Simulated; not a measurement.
Method: DFT PBE, scalar-relativistic, plane waves, PAW. Settings: cutoff 420 eV, Γ-centred meshes spaced at most about 0.3 Å⁻¹ (2π included), Gaussian smearing. No spin polarisation.

All energies are static (0 K, no zero-point motion).

Two relaxed structures of NaCl:

A.

Space group F-43m (No. 216). a = 6.251 Å, b = 6.251 Å, c = 6.251 Å, α = 90.00°, β = 90.00°, γ = 90.00°
| atom | site | symmetry | x | y | z |
| --- | --- | --- | --- | --- | --- |
| Na | 4d | -43m | 0.2500 | 0.2500 | 0.7500 |
| Cl | 4b | -43m | 0.5000 | 0.0000 | 0.0000 |

B.

Space group Fm-3m (No. 225). a = 5.696 Å, b = 5.696 Å, c = 5.696 Å, α = 90.00°, β = 90.00°, γ = 90.00°
```json
{"atom": "Na", "site": "4a", "symmetry": "m-3m", "x": "0.0000", "y": "0.0000", "z": "0.0000"}
{"atom": "Cl", "site": "4b", "symmetry": "m-3m", "x": "0.5000", "y": "0.0000", "z": "0.0000"}
```

Task: Which would you expect to be lower, and how large is the difference?

Result: B is lower, by 67 meV/atom. A has the zinc blende type, space group F-43m (No. 216), 30.5 Å³/atom and a gap of 4.85 eV on its mesh; B has the rock salt type, space group Fm-3m (No. 225), 23.1 Å³/atom and a gap of 5.00 eV. Counting Cl atoms around Na (those within 1.25 times the shortest such distance or 1.15 times the sum of covalent radii), A has Na 4 and B has Na 6. The denser one is the lower, and pressure would at first widen the difference. In A, around Na lie 4 Cl at 2.71 Å; Cl has 4 Na at 2.71 Å. In B, Na has 6 Cl at 2.85 Å; Cl has 6 Na at 2.85 Å. Origin: A, invented; B, reached from a measured cell (COD), among other starts. Shaken at random and relaxed again, A came back. Checks on A: no imaginary mode at Γ (other wave vectors untested). Checks on B: no imaginary mode on a 4×4×4 q mesh.

Kohn–Sham gaps at this level usually fall short of measured ones.
